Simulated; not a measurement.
This is a relaxation of cell and atoms with the program on MgSe (P1) from a database of computed structures; the level of theory is PBEsol. It starts from a supercell of the PBEsol minimum, slightly strained and with each coordinate displaced at random by about 0.1 Å.

```yaml
crystal:
  lattice:
    - [-0.0381751326, 5.5289520584, 5.4374246762]
    - [5.3563389958, 0.051197438, 5.3480521056]
    - [5.4340921467, 5.5173326387, -0.0265557129]
  atoms:
    - { symbol: Mg, position: [0.0012723182, -0.0036855846, -0.0007952205] }
    - { symbol: Se, position: [0.2386437042, 0.2337443364, 0.2335380145] }
    - { symbol: Mg, position: [0.0123992824, -0.0265734808, 0.5187491326] }
    - { symbol: Se, position: [0.2438575388, 0.2516254123, 0.7294890248] }
    - { symbol: Mg, position: [0.0064908276, 0.4873200834, 0.0201233099] }
    - { symbol: Se, position: [0.2368716, 0.7342503596, 0.2584332042] }
    - { symbol: Mg, position: [-0.0001164891, 0.512504791, 0.4970494952] }
    - { symbol: Se, position: [0.2546490022, 0.734577138, 0.7647101047] }
    - { symbol: Mg, position: [0.4948922356, -0.0006594919, -0.0036115565] }
    - { symbol: Se, position: [0.7546026779, 0.2364194857, 0.2663209676] }
    - { symbol: Mg, position: [0.4845940014, -0.0014202743, 0.5038498388] }
    - { symbol: Se, position: [0.7513732555, 0.2695301386, 0.7369050168] }
    - { symbol: Mg, position: [0.4941441859, 0.5074339732, 0.0034810426] }
    - { symbol: Se, position: [0.726324489, 0.7447831293, 0.2777942847] }
    - { symbol: Mg, position: [0.4904627533, 0.4904885196, 0.4992867801] }
    - { symbol: Se, position: [0.7368676209, 0.7579495847, 0.7626343644] }
kpoints:
  mp_grid: { grid: [4, 4, 4] }
hamiltonian:
  xc: pbesol
scf:
  occupations: { method: fermi_dirac, width: 0.05 }
relax:
  f_tol: 0.01
  cell: {}
  max_steps: 120
```

The trajectory has 5 recorded frames, each with fractional positions and then forces in eV/Å along x, y and z. The last, and any step after a large change of cell, is solved on a basis re-selected at its cell; pressure is positive in compression.

Step 1: energy 0.0 meV/atom from step 1, largest force component 1.131 eV/Å, pressure +1.37 GPa; a = 7.755 Å, b = 7.569 Å, c = 7.744 Å, α = 60.07°, β = 59.86°, γ = 60.21°
```
Mg 0.0013 0.9963 0.9992     0.337  -0.369  -0.234
Se 0.2386 0.2337 0.2335     0.455   1.131   0.395
Mg 0.0124 0.9734 0.5187     0.392  -0.406  -0.030
Se 0.2439 0.2516 0.7295     0.426   0.429  -0.204
Mg 0.0065 0.4873 0.0201     0.112  -1.068  -0.275
Se 0.2369 0.7343 0.2584     0.093  -0.043   0.794
Mg 0.9999 0.5125 0.4970    -0.003  -0.263  -0.889
Se 0.2546 0.7346 0.7647     0.061  -0.441  -0.184
Mg 0.4949 0.9993 0.9964    -0.058   0.129   0.302
Se 0.7546 0.2364 0.2663    -0.349  -0.455  -0.056
Mg 0.4846 0.9986 0.5038    -0.123   0.082   0.362
Se 0.7514 0.2695 0.7369    -0.082   0.428  -0.571
Mg 0.4941 0.5074 0.0035    -0.531   0.550  -0.153
Se 0.7263 0.7448 0.2778    -0.476  -0.314   0.537
Mg 0.4905 0.4905 0.4993    -0.029   0.322   0.186
Se 0.7369 0.7579 0.7626    -0.226   0.286   0.021
```

Step 2: energy -27.4 meV/atom from step 1, largest force component 0.529 eV/Å, pressure +0.77 GPa; a = 7.660 Å, b = 7.736 Å, c = 7.687 Å, α = 60.05°, β = 59.62°, γ = 60.09°
```
Mg 0.9873 0.0031 0.0016    -0.312   0.514   0.133
Se 0.2477 0.2422 0.2418     0.330   0.319  -0.102
Mg 0.9942 0.9969 0.5083    -0.344   0.091   0.018
Se 0.2465 0.2461 0.7439     0.130   0.180   0.015
Mg 0.9956 0.4889 0.0198    -0.194  -0.332   0.230
Se 0.2389 0.7356 0.2563     0.215   0.055   0.371
Mg 0.9899 0.5025 0.5063    -0.051   0.036   0.046
Se 0.2403 0.7443 0.7603    -0.256   0.041   0.186
Mg 0.5027 0.0018 0.9986     0.013  -0.241  -0.465
Se 0.7446 0.2455 0.2463     0.204   0.354  -0.014
Mg 0.4968 0.9960 0.5020     0.131   0.064  -0.253
Se 0.7505 0.2421 0.7593    -0.072  -0.529   0.267
Mg 0.5035 0.4943 0.0011     0.255  -0.329  -0.074
Se 0.7386 0.7544 0.2537    -0.038   0.296  -0.275
Mg 0.5051 0.4860 0.4994     0.366  -0.254  -0.065
Se 0.7451 0.7489 0.7692    -0.379  -0.265  -0.019
```

Step 3: energy -42.0 meV/atom from step 1, largest force component 0.014 eV/Å, pressure +0.01 GPa; a = 7.705 Å, b = 7.709 Å, c = 7.707 Å, α = 59.99°, β = 60.00°, γ = 60.00°
```
Mg 0.9951 0.9958 0.0038    -0.001   0.009   0.000
Se 0.2455 0.2455 0.2541     0.004   0.010   0.000
Mg 0.9957 0.9954 0.5043    -0.001  -0.002   0.000
Se 0.2454 0.2456 0.7539     0.004   0.004  -0.001
Mg 0.9958 0.4949 0.0050    -0.001  -0.014   0.001
Se 0.2451 0.7456 0.2541     0.001   0.002   0.008
Mg 0.9953 0.4961 0.5041    -0.004   0.001  -0.005
Se 0.2456 0.7453 0.7544    -0.001  -0.001   0.001
Mg 0.4953 0.9958 0.0040     0.001   0.000  -0.003
Se 0.7454 0.2453 0.2543     0.002   0.004   0.002
Mg 0.4955 0.9951 0.5047     0.000  -0.002   0.002
Se 0.7456 0.2457 0.7540     0.000  -0.006  -0.002
Mg 0.4958 0.4955 0.0042     0.001  -0.003  -0.004
Se 0.7450 0.7457 0.2544    -0.004   0.003   0.002
Mg 0.4954 0.4955 0.5039     0.004   0.000  -0.001
Se 0.7457 0.7454 0.7548    -0.006  -0.006   0.000
```

Step 4: energy -42.0 meV/atom from step 1, largest force component 0.001 eV/Å, pressure 0.00 GPa; a = 7.707 Å, b = 7.707 Å, c = 7.707 Å, α = 60.00°, β = 60.00°, γ = 60.00°
```
Mg 0.9954 0.9955 0.0042     0.000   0.000   0.000
Se 0.2455 0.2455 0.2543     0.000   0.000   0.000
Mg 0.9955 0.9955 0.5043     0.000   0.000   0.000
Se 0.2454 0.2455 0.7542     0.000   0.000   0.000
Mg 0.9955 0.4955 0.0043     0.000  -0.001   0.000
Se 0.2454 0.7455 0.2542     0.000   0.000   0.000
Mg 0.9954 0.4956 0.5042     0.000   0.000   0.000
Se 0.2455 0.7455 0.7543     0.000   0.000   0.000
Mg 0.4954 0.9956 0.0042     0.000   0.000   0.000
Se 0.7455 0.2455 0.2543     0.000   0.000   0.000
Mg 0.4955 0.9955 0.5043     0.000   0.000   0.000
Se 0.7455 0.2455 0.7542     0.000   0.000   0.000
Mg 0.4955 0.4955 0.0042     0.000   0.000   0.000
Se 0.7454 0.7455 0.2543     0.000   0.000   0.000
Mg 0.4954 0.4955 0.5042     0.000   0.000   0.000
Se 0.7455 0.7455 0.7543     0.000   0.000   0.000
```

Step 5: energy -42.0 meV/atom from step 1, largest force component 0.001 eV/Å, pressure 0.00 GPa; a = 7.707 Å, b = 7.707 Å, c = 7.707 Å, α = 60.00°, β = 60.00°, γ = 60.00°
```
Mg 0.9954 0.9955 0.0042     0.000   0.000   0.000
Se 0.2455 0.2455 0.2543     0.000   0.000   0.000
Mg 0.9955 0.9955 0.5043     0.000   0.000   0.000
Se 0.2454 0.2455 0.7542     0.000   0.000   0.000
Mg 0.9955 0.4955 0.0043     0.000  -0.001   0.000
Se 0.2454 0.7455 0.2542     0.000   0.000   0.000
Mg 0.9954 0.4956 0.5042     0.000   0.000   0.000
Se 0.2455 0.7455 0.7543     0.000   0.000   0.000
Mg 0.4954 0.9956 0.0042     0.000   0.000   0.000
Se 0.7455 0.2455 0.2543     0.000   0.000   0.000
Mg 0.4955 0.9955 0.5043     0.000   0.000   0.000
Se 0.7455 0.2455 0.7542     0.000   0.000   0.000
Mg 0.4955 0.4955 0.0042     0.000   0.000   0.000
Se 0.7454 0.7455 0.2543     0.000   0.000   0.000
Mg 0.4954 0.4955 0.5042     0.000   0.000   0.000
Se 0.7455 0.7455 0.7543     0.000   0.000   0.000
```

The walk took 4 steps and changed the volume by +0.6 %. The last SCF, on a fresh basis, lies 42.0 meV an atom below the first. At the end: the symmetry is Fm-3m (No. 225, cubic); conventional cell a = 5.450 Å, 20.23 Å³ an atom. Mg is surrounded by 6 Se at 2.72 Å; Se is surrounded by 6 Mg at 2.72–2.73 Å.

Q: What wall time did it need on 1 × NVIDIA H100 80GB HBM3 with 2 threads of AMD EPYC 7R13 Processor (Zen 3), with other jobs on the host, load about 0.9 per core, and what peak of host memory did it reach?

A: About 2.1 min, with a peak of 1.2 GiB.

No spin polarisation and no zero-point or thermal motion.
